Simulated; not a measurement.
The system is EuZn2As2.

```xyz
5
Lattice="4.2070 0.0000 0.0000 -2.1035 3.6434 0.0000 0.0000 0.0000 7.0876" Properties=species:S:1:pos:R:3 pbc="T T T"
Eu    0.0000    0.0000    0.0000
As    0.0000    2.4289    1.8920
As    2.1035    1.2145    5.1956
Zn    0.0000    2.4289    4.4829
Zn    2.1035    1.2145    2.6047
```

The cell is a database's computed one.

* Program: an electronic-structure code
* Task: relaxation of cell and atoms
* Functional: revPBE
* Dispersion: D4
* Potentials or basis: built-in PAW
* Cutoff: 420 eV (not typed: the program's choice for these potentials)
* k mesh: 7 × 7 × 4
* Occupations: fermi-dirac, width 0.05 eV
* Spin: collinear spin, ferromagnetic start
* Starting moments: [7.0, 0.0, 0.0, 0.0, 0.0] μB

At the start: volume 21.73 Å³/atom.

Question: How do energy, volume and symmetry change on relaxing?

Answer: It ends after 4 steps and the volume is 21.10 Å³/atom (-2.9 %); space group P-3m1 (No. 164, to 0.05 Å); moment 6.96 μB per cell.

The path:
| step | energy change (eV) | largest force (eV/Å) | volume (Å³) |
| --- | --- | --- | --- |
| 1 | 0.0000 | 0.1568 | 108.64 |
| 2 | -0.0224 | 0.1558 | 104.73 |
| 3 | -0.0256 | 0.0062 | 105.48 |
| 4 | -0.0241 | 0.0064 | 105.48 |

Final structure:
```
Eu As Zn
1.0
     4.19030    0.00000    0.00000
    -2.09515    3.62891    0.00000
     0.00000    0.00000    6.93653
Eu As Zn
1 2 2
Cartesian
  0.0000 0.0000 0.0000
  0.0000 2.4193 1.8188
  2.0952 1.2096 5.1177
  0.0000 2.4193 4.3955
  2.0952 1.2096 2.5411
```

Caveat: the plane-wave basis is chosen anew once the cell has moved, so the energies of steps on either side of that aren't comparable; a cell with one magnetic atom can't hold antiferromagnetic order, which such compounds often take; without U or exact exchange the f levels are misplaced, which can close gaps and shift moments and volumes; the PAW data sets come from PBE, with cores solved anew for the run's functional, which leaves a small shift of forces and pressure.

Run time: the revPBE+D4 cell relaxation behind this (5 atoms in its input) took 14 s on 2 threads of AMD EPYC 9R45 (Zen 5), with a peak memory of 0.65 GiB. Launch command: `dft run input.yaml --threads 2 --pin off --max-ram 5632MiB --backend cpu --events-out ev --progress --plain --runs-dir out`. The host was shared, so the time is rough. The program was a development build.
